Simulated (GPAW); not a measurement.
Runs of GPAW 26.7.0 on Al3Cu. It takes space group P4/mmm (No. 123, tetragonal). The conventional cell has a = 2.778 Å, b = 2.778 Å, c = 7.513 Å, α = 90.00°, β = 90.00°, γ = 90.00°. Cu (site symmetry 4/mmm) is surrounded by 8 Al at 2.60 Å and 4 Cu at 2.78 Å. Al (site symmetry 4mm) has 4 Cu at 2.60 Å and 8 Al at 2.78 to 2.85 Å as nearest neighbours. Around Al (site symmetry 4/mmm) lie 12 Al at 2.78 to 2.85 Å. The cell comes from a database or a generator and needn't be the stable form of this composition.

```tsv
task	level	potentials or basis	cell	k mesh	band path	band points	optimizer	fmax	max steps	gap on the mesh (eV)	pressure (GPa)	V0 of scaled cells (Å³/atom)	relaxed volume (Å³/atom)	B0 (GPa)	largest force (eV/Å)
single point	PBEsol	PAW data sets generated in the run's folder for this functional, pw	as given	10 × 10 × 4	-	-	-	-	-	none	1.6	-	-	-	0.17
equation of state	PBEsol	PAW data sets generated in the run's folder for this functional, pw	as given	10 × 10 × 4	-	-	-	-	-	-	-	14.73	-	(b)	-
band structure	LDA	the program's PAW data sets (release 1.2.1) made for this functional, pw	as given	8 × 8 × 3	GXMGZRAZ,XR,MA	80	-	-	-	-	-1.6	-	-	-	0.28
relaxation of cell and atoms	PBEsol+D4	PAW data sets generated in the run's folder for this functional, pw	relaxed	8 × 8 × 3	-	-	BFGS	0.02 eV/Å	60	none	-0.1	-	14.45	-	0.01
band structure	PBEsol	PAW data sets generated in the run's folder for this functional, pw	as given	8 × 8 × 3	GXMGZRAZ,XR,MA	80	-	-	-	-	1.6	-	-	-	0.15
relaxation of cell and atoms	PBEsol+D3	PAW data sets generated in the run's folder for this functional, pw	relaxed	8 × 8 × 3	-	-	BFGS	0.02 eV/Å	60	none	-0.1	-	14.37	-	0.01
relaxation of cell and atoms	PBEsol+D3(BJ)	PAW data sets generated in the run's folder for this functional, pw	relaxed	8 × 8 × 3	-	-	BFGS	0.02 eV/Å	60	none	0.1	-	14.17	-	0.01
equation of state	LDA	the program's PAW data sets (release 1.2.1) made for this functional, pw	as given	8 × 8 × 3	-	-	-	-	-	-	-	14.29	-	(a)	-
relaxation of cell and atoms	PBEsol	PAW data sets generated in the run's folder for this functional, pw	relaxed	8 × 8 × 3	-	-	BFGS	0.02 eV/Å	60	none	0.2	-	(c)	-	0.01
relaxation of cell and atoms	PBEsol+D3(BJ)+ATM	PAW data sets generated in the run's folder for this functional, pw	relaxed	8 × 8 × 3	-	-	BFGS	0.02 eV/Å	60	none	0.0	-	14.27	-	-
```

Alike in all rows: no spin polarisation; cutoff (eV) 600; smearing fermi-dirac 0.05 eV.

Question: Estimate the missing entries.

Answer: (a) 108; (b) 103; (c) 14.75.

Caveats: with this Cu data set, volumes or pressures lay over 1.5 % or 2 GPa off other programs in two to four cells of ten; the real-space grid changes only in steps as the cell moves (some runs); pairwise dispersion overbinds metals, which lowers pressure and volume (some runs); the cell was scaled at fixed shape and fractional positions, which overstates the stiffness of a crystal with free parameters, most of all of layers and chains (some runs).

A k mesh can miss the band edges.

A gap of «none» marks a metal or a gap under the smearing width.

Not every run made on this cell is shown here.

Timing: 10 timed runs behind this (inputs of 4 atoms) took 45 s to 5.1 min of wall time each (median 2.3 min), on one thread of Arm Neoverse V1 or Arm Neoverse V2. Of these: PBEsol single point, 45 s; PBEsol band structure, 54 s; PBEsol cell relaxation, 1.9 min; PBEsol+D3 cell relaxation, 2.3 min; PBEsol+D4 cell relaxation, 2.5 min; PBEsol equation of state, 5.1 min. This isn't a like-for-like benchmark. The hosts were shared, so the times are rough.
